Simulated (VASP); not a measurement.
Runs of VASP 6.6.1 on KMgH3. The structure is monoclinic, space group Pm (No. 6). The conventional cell has a = 4.025 Å, b = 4.025 Å, c = 4.025 Å, α = 90.00°, β = 90.00°, γ = 90.00°. K (site symmetry m) has 12 H at 2.85 Å and 2 Mg at 3.23 Å as nearest neighbours. Mg (site symmetry m) is surrounded by 2 H at 1.72 to 1.89 Å. H (site symmetry m) is surrounded by 2 Mg at 2.04 Å. Around H (site symmetry m) lie 1 Mg at 1.72 Å. Around H (site symmetry m) lie 1 Mg at 1.89 Å. 

```csv
cell,gap on the mesh (eV),pressure (GPa),largest force (eV/Å)
"atom 2 (Mg) moved by (-0.300, -0.150) A along y and z",2.10,-1.6,1.75
"atom 2 (Mg) moved by (-0.300, +0.000) A along y and z",(c),(b),1.74
"atom 2 (Mg) moved by (-0.300, -0.300) A along y and z",(a),-0.7,2.03
"atom 2 (Mg) moved by (-0.150, -0.150) A along y and z",2.10,-2.6,0.93
```

Alike in all rows: task single point; level LDA; potentials or basis VASP PAW LDA potentials, release 64 (K_sv, Mg, H); no spin polarisation; k mesh 8 × 8 × 8; cutoff (eV) 520; smearing gaussian 0.05 eV.

Fill in the values left out.

(a) 2.21; (b) -1.8; (c) 2.05.

Caveats: forces of over 1 eV/Å show positions far from the minimum, so gaps and moduli don't describe the material at rest (some runs).

A k mesh can miss the band edges.

Not every run made on this cell is shown here.

Cost: 4 timed runs behind this (LDA single point; inputs of 5 atoms) needed 24 to 81 s of wall time each, on one MPI rank of Intel Xeon 6975P-C (Granite Rapids). Launch command: `mpirun -np 1 vasp_std > vasp.out`. The hosts were shared with other jobs.
